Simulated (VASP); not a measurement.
The system is LuAs.

```
CELL_PARAMETERS angstrom
0.00000 2.83819 2.83819
2.83819 0.00000 2.83819
2.83819 2.83819 0.00000
ATOMIC_POSITIONS crystal
Lu 0.50000 0.50000 0.50000
As 0.00000 0.00000 0.00000
```

The cell is a database's computed one.

- Program: VASP 6.6.1
- Task: single point
- Functional: PBE
- Potentials or basis: VASP PAW PBE potentials, release 64 (Lu, As)
- Cutoff: 520 eV
- k mesh: 8 × 8 × 8
- Occupations: fermi-dirac, width 0.05 eV
- Spin: no spin polarisation

On this cell: pressure 1.2 GPa; largest force zero by symmetry; band gap on the k mesh none (metal or under the smearing width).

The same run follows on a disturbed copy (atoms moved at random, drawn with an rms of 0.05 Å):

```
Lu As
1.0
     0.00000    2.83819    2.83819
     2.83819    0.00000    2.83819
     2.83819    2.83819    0.00000
Lu As
1 1
Direct
  0.49746 0.49881 0.50114
  0.00801 0.97832 0.99404
```

Q: What does the disturbed cell give?

A: The energy (extrapolated to zero smearing) moves by +10.0 meV/atom; pressure 1.5 GPa; largest force 0.474 eV/Å; band gap on the k mesh none (metal or under the smearing width).

Forces on the atoms (eV/Å):
```
Lu  -0.444  0.054 -0.156
As   0.444 -0.054  0.156
```

Stress tensor (GPa, compression positive):
```
 1.92  0.03 -0.09
 0.03  1.21  0.01
-0.09  0.01  1.29
```

Cost: of two timed runs behind this (PBE single point; inputs of 2 atoms), the shorter took 29 s of wall time and the longer 3.8 min, on one MPI rank of Intel Xeon Platinum 8488C (Sapphire Rapids). Launch command: `mpirun -np 1 vasp_std > vasp.out`. The hosts were shared with other jobs, which can slow a run.
